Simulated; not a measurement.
## VIr: strain energy, fitted

VIr, P4/mmm, a = 2.752 Å, c = 3.667 Å. The structure is a COD entry; whether it is the stable form wasn't checked. The program: PBE, PAW, 420 eV, Γ-centred 16×16×12 mesh on 2 atoms, Gaussian smearing 0.10 eV; no spin polarisation. Series: equal strain along all axes, cell held, atoms fixed by symmetry; x is the strain in per cent. y is the free energy over the unstrained cell, V0 = 13.890 Å³/atom.

```tsv
x (%)	y (meV/atom)
-4.5	?
-3.0	107.59
-1.5	25.51
0.0	0.00
1.5	22.74
3.0	86.39
4.5	184.48
```

**Question.** Fit y = c2 x² + c3 x³ to the other rows, turn c2 into a modulus, and predict the missing energy.

**Answer.** Least squares on the rows shown. y = 10.801 x² − 0.37837 x³. In eV per unit strain² c2 is 108.0; the stiffness is B for this strain (E = 9/2 B V0 ε², shape held): 2 × 108.0 × 160.2 / (9 × 13.890) = 277 GPa. At x = -4.5 the fit asked for gives 253.20 meV/atom. The run gave 255.62 meV/atom, so the fit is 2.42 meV/atom too low, 0.95 % of the span of the series, against an rms of 0.33 meV/atom on the fitted rows. The row lies outside the fitted range. With a term in x⁴ added, a fit to the same known rows predicts 256.06 meV/atom, so most of the miss is curvature that the known rows already hold.

Spin–orbit coupling is left out, which can shift energies with elements as heavy as these.

Run times: 7 of the runs behind this (PBE single point; inputs of 2 atoms) took 3.6 to 8.6 s of wall time each (median 4.2 s), on one thread (processor not recorded). Launch command of the longest: `dft run input.yaml --threads 1 --pin off --max-ram 1331MiB --backend cpu --events-out ev --progress --plain --runs-dir out`. The program was a development build.
